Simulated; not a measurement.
The elements of this relaxed crystal are hidden behind letters.

```
lattice vectors (Å)
   2.9790    0.0000    0.0000
  -1.4895    2.5799    0.0000
   0.0000    0.0000    4.8053
fractional positions
X 0.6667 0.3333 0.2662
X 0.3333 0.6667 0.7338
Z 0.0000 0.0000 0.0000
```

All numbers below come from an electronic-structure code, DFT PBE, scalar-relativistic, plane waves, PAW. The final run on the 3-atom cell used 420 eV, a Γ-centred 18×18×10 mesh, 0.10 eV smearing and no spin polarisation.

| Item | Value |
| --- | --- |
| Space group | P-3m1 (No. 164) |
| Conventional cell | a = 2.979 Å, c = 4.805 Å |
| Volume per atom | 12.31 Å³ |
| Density | 5.02 g/cm³ |
| Formation energy | −1.80 eV/atom |
| Gap on the 18×18×10 mesh of the 3-atom cell | 0 eV (a metal) |

Energies are uncorrected and count from the elements' standard states at the same level.

Question: X is a d-block element of period 4 and Z is a p-block element of period 2. Which elements are they?

Answer: X = Ti, Z = O, so the formula is Ti2O, here in the anti-cadmium iodide type. Density times volume gives a mean mass of 5.02 × 12.31/1.6605 = 37.2 u per atom, and this set has 37.2 u. Among the elements that the hints allow, noble gases aside, only these give it. Ti has 3 O at 2.14 Å and 12 Ti at 2.83–3.08 Å; O has 6 Ti at 2.14 Å.

A later test with randomly moved atoms came back to the same energy, though modes that don't fit the test's cell weren't probed.

Wall-clock times with 3 atoms in the input, where recorded: PBE single point, 9.2 s; PBE cell relaxation (2 runs), 31 to 84 s each. They ran on one thread of AMD EPYC 7R43 (Zen 3). Launch command: `dft run input.yaml --threads 1 --pin off --max-ram 2560MiB --backend cpu --events-out ev --progress --plain --runs-dir out`. Each time covers all that its run computed. The hosts were shared, so the times are rough. The program was a development build.
